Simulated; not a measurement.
LaIn3: single point with PBE

The system is LaIn3.

```
La In
1.0
     4.77405    0.00000    0.00000
     0.00000    4.77405    0.00000
     0.00000    0.00000    4.77405
La In
1 3
Direct
  0.00000 0.00000 0.00000
  0.50000 0.50000 0.00000
  0.00000 0.50000 0.50000
  0.50000 0.00000 0.50000
```

The cell comes from a database or a generator and needn't be the stable form of this composition.

```
Program             : unnamed code
Task                : single point
Functional          : PBE
Potentials or basis : built-in PAW
Cutoff              : 420 eV (not typed: the program's choice for these potentials)
k mesh              : 6 × 6 × 6
Occupations         : fermi-dirac, width 0.05 eV
Spin                : no spin polarisation
```

```yaml
Pressure: 0.8 GPa
Band_gap_on_the_k_mesh: none (metal or under the smearing width)
```

Levels at points of the mesh, in eV from the Fermi level:
| k point | band 21 | band 22 | band 23 | band 24 | band 25 | band 26 | band 27 | band 28 | band 29 | band 30 |
| --- | --- | --- | --- | --- | --- | --- | --- | --- | --- | --- |
| (0.00, 0.00, 0.00) | -2.90 | -2.90 | -0.93 | -0.93 | -0.93 | 1.62 | 1.62 | 1.62 | 2.14 | 2.31 |
| (0.00, 0.00, -0.50) | -6.10 | -1.80 | -1.25 | -1.25 | -0.92 | 1.29 | 1.29 | 1.80 | 2.12 | 2.17 |
| (0.00, -0.50, -0.50) | -4.70 | -4.70 | -2.89 | -0.28 | -0.28 | 1.30 | 1.37 | 1.61 | 1.61 | 2.12 |
| (-0.50, -0.50, -0.50) | -4.78 | -4.78 | -3.13 | -1.20 | -1.20 | -1.20 | 2.08 | 2.08 | 2.08 | 2.14 |

It took 1.5 s on 2 threads of AMD EPYC 7B13 (Zen 3), on a shared host, peak memory 0.46 GiB.

The run has no spin-orbit coupling, so splittings on La are missing.
